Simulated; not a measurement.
**Ga15SiO24: course of a relaxation**

Computed with DFT LDA, scalar-relativistic, plane waves, PAW. (420 eV cutoff, 2×2×2 k-mesh, shifted by half a step, Gaussian smearing of 0.01 eV, collinear spin)

What was changed: Si on a Ga site (Wyckoff letter i), charge +0, atoms relaxed at the host's cell.

The starting moments were lost, and the run ended without a moment.

In a supercell of 40 atoms the defect feels its periodic images.

Command:

```bash
dft run input.yaml --threads 4 --pin off --max-ram 8192MiB --backend cpu --events-out ev --progress --plain --runs-dir out
```

Input:

```yaml
crystal:
  lattice:
    - [4.7005397755, -1.5078877696, 5.5870066031]
    - [6.0675449544, 4.5236633087, 0.0008036699]
    - [-1.3670051789, 6.0315510783, 5.5862029332]
  atoms:
    - { symbol: Si, position: [0.8448837048, 0.8409594564, 0.8302350179], spin: 0.143 }
    - { symbol: Ga, position: [0.098680967, 0.5835484572, 0.5870088989] }
    - { symbol: Ga, position: [0.598680967, 0.0835484572, 0.0870088989] }
    - { symbol: Ga, position: [0.348680967, 0.3335484572, 0.3370088989] }
    - { symbol: Ga, position: [0.901319033, 0.4164515428, 0.4129911011] }
    - { symbol: Ga, position: [0.151319033, 0.1664515428, 0.1629911011] }
    - { symbol: Ga, position: [0.651319033, 0.6664515428, 0.6629911011] }
    - { symbol: Ga, position: [0.401319033, 0.9164515428, 0.9129911011] }
    - { symbol: Ga, position: [0.034447701, 0.7841600478, 0.1704918894] }
    - { symbol: Ga, position: [0.284447701, 0.5341600478, 0.9204918894] }
    - { symbol: Ga, position: [0.784447701, 0.0341600478, 0.4204918894] }
    - { symbol: Ga, position: [0.534447701, 0.2841600478, 0.6704918894] }
    - { symbol: Ga, position: [0.715552299, 0.4658399522, 0.0795081106] }
    - { symbol: Ga, position: [0.965552299, 0.2158399522, 0.8295081106] }
    - { symbol: Ga, position: [0.465552299, 0.7158399522, 0.3295081106] }
    - { symbol: Ga, position: [0.215552299, 0.9658399522, 0.5795081106] }
    - { symbol: O, position: [0.9931114392, 0.0068814288, 0.7506150224], spin: 0.143 }
    - { symbol: O, position: [0.2497810632, 0.7573638666, 0.4944223659] }
    - { symbol: O, position: [0.7497810632, 0.2573638666, 0.9944223659] }
    - { symbol: O, position: [0.4997810632, 0.5073638666, 0.2444223659] }
    - { symbol: O, position: [0.7502189368, 0.2426361334, 0.5055776341] }
    - { symbol: O, position: [0.0002189368, 0.9926361334, 0.2555776341] }
    - { symbol: O, position: [0.5002189368, 0.4926361334, 0.7555776341] }
    - { symbol: O, position: [0.2502189368, 0.7426361334, 0.0055776341] }
    - { symbol: O, position: [0.0890876068, 0.5647491611, 0.3487100309] }
    - { symbol: O, position: [0.3390876068, 0.3147491611, 0.0987100309] }
    - { symbol: O, position: [0.8531302639, 0.809048058, 0.6077628961], spin: 0.143 }
    - { symbol: O, position: [0.5981207029, 0.0634927556, 0.8494900749], spin: 0.143 }
    - { symbol: O, position: [0.653041163, 0.6797321851, 0.8956125337], spin: 0.143 }
    - { symbol: O, position: [0.9109123932, 0.4352508389, 0.6512899691] }
    - { symbol: O, position: [0.4109123932, 0.9352508389, 0.1512899691] }
    - { symbol: O, position: [0.1609123932, 0.1852508389, 0.4012899691] }
    - { symbol: O, position: [0.428943355, 0.9024444491, 0.680402502] }
    - { symbol: O, position: [0.678943355, 0.6524444491, 0.430402502] }
    - { symbol: O, position: [0.178943355, 0.1524444491, 0.930402502] }
    - { symbol: O, position: [0.928943355, 0.4024444491, 0.180402502] }
    - { symbol: O, position: [0.321056645, 0.3475555509, 0.569597498] }
    - { symbol: O, position: [0.571056645, 0.0975555509, 0.319597498] }
    - { symbol: O, position: [0.0810614596, 0.6044799858, 0.8254724393], spin: 0.143 }
    - { symbol: O, position: [0.8193831927, 0.8549848311, 0.0769878296], spin: 0.143 }
  host:
    lattice:
      - [6.0675449544, -1.5078877696, 0.0008036699]
      - [6.0675449544, 1.5078877696, 0.0008036699]
      - [-1.3670051789, 0.0, 5.5862029332]
    atoms:
      - { symbol: Ga, position: [0.3411147121, 0.3411147121, 0.6856898659] }
      - { symbol: Ga, position: [0.6588852879, 0.6588852879, 0.3143101341] }
      - { symbol: Ga, position: [0.9093038744, 0.9093038744, 0.2049395904] }
      - { symbol: Ga, position: [0.0906961256, 0.0906961256, 0.7950604096] }
      - { symbol: O, position: [0.5035724649, 0.5035724649, 0.744203429] }
      - { symbol: O, position: [0.4964275351, 0.4964275351, 0.255796571] }
      - { symbol: O, position: [0.8269183839, 0.8269183839, 0.4377976377] }
      - { symbol: O, position: [0.1730816161, 0.1730816161, 0.5622023623] }
      - { symbol: O, position: [0.165693902, 0.165693902, 0.109345857] }
      - { symbol: O, position: [0.834306098, 0.834306098, 0.890654143] }
basis:
  ecutwfc: 420
  xc_grid: 2
kpoints:
  mp_grid: { grid: [2, 2, 2], shift: [0.5, 0.5, 0.5] }
hamiltonian:
  xc: lda
scf:
  occupations: { method: gaussian, width: 0.01 }
output:
  forces: true
  stress: false
  eigenvalues: true
  populations: true
  charged_corrections: { defect_position: [0.84868097, 0.83354846, 0.8370089] }
  write_density: true
  write_potential: true
  elf: true
  volumetric_format: npy
magnetization:
  spin_polarized: true
relax:
  adjacent_minimum: "off"
  f_tol: 0.025
  max_steps: 45
```

F is the free energy.

Steps:

```tsv
step	F − F(1) (eV)	largest force component (eV/Å)
1	0.0000	4.379
2	-0.9489	2.707
3	-1.6745	0.437
4	-1.7087	0.182
5	-1.7161	0.068
6	-1.7164	0.023
7	-1.7164	0.023
```

Relaxed structure:

```
CELL_PARAMETERS angstrom
4.70054 -1.50789 5.58701
6.06754 4.52366 0.00080
-1.36701 6.03155 5.58620
ATOMIC_POSITIONS crystal
Si 0.84484 0.83705 0.83396
Ga 0.09897 0.58184 0.58967
Ga 0.60034 0.08277 0.08857
Ga 0.34997 0.33110 0.33919
Ga 0.90252 0.41873 0.41163
Ga 0.15142 0.16509 0.16364
Ga 0.64919 0.66639 0.66343
Ga 0.40160 0.91695 0.91391
Ga 0.03463 0.78183 0.16821
Ga 0.27937 0.53537 0.92309
Ga 0.78546 0.03514 0.42283
Ga 0.53729 0.28288 0.67079
Ga 0.71836 0.46675 0.07980
Ga 0.96364 0.21204 0.82988
Ga 0.46565 0.71533 0.33039
Ga 0.21074 0.96348 0.58281
O 0.98607 0.99792 0.74918
O 0.24805 0.75571 0.49539
O 0.74799 0.25843 0.99457
O 0.50158 0.50608 0.24464
O 0.75127 0.24702 0.50376
O 0.99792 0.99118 0.25408
O 0.49687 0.49229 0.75834
O 0.25543 0.74083 0.00779
O 0.08848 0.56574 0.35058
O 0.33989 0.31229 0.09827
O 0.83471 0.82490 0.61560
O 0.60988 0.05032 0.84075
O 0.67812 0.69234 0.90052
O 0.90947 0.43753 0.65434
O 0.41522 0.93469 0.14844
O 0.15976 0.18348 0.40426
O 0.42465 0.89836 0.68516
O 0.68109 0.65804 0.42937
O 0.17973 0.15320 0.92782
O 0.93264 0.40368 0.17903
O 0.32071 0.34642 0.57321
O 0.57312 0.09388 0.32102
O 0.05507 0.62386 0.82251
O 0.83135 0.84787 0.04640
```

The run converged. The run took 12 min on 4 threads of AMD EPYC (Zen 3), with other jobs on the host, peak memory 2 GiB.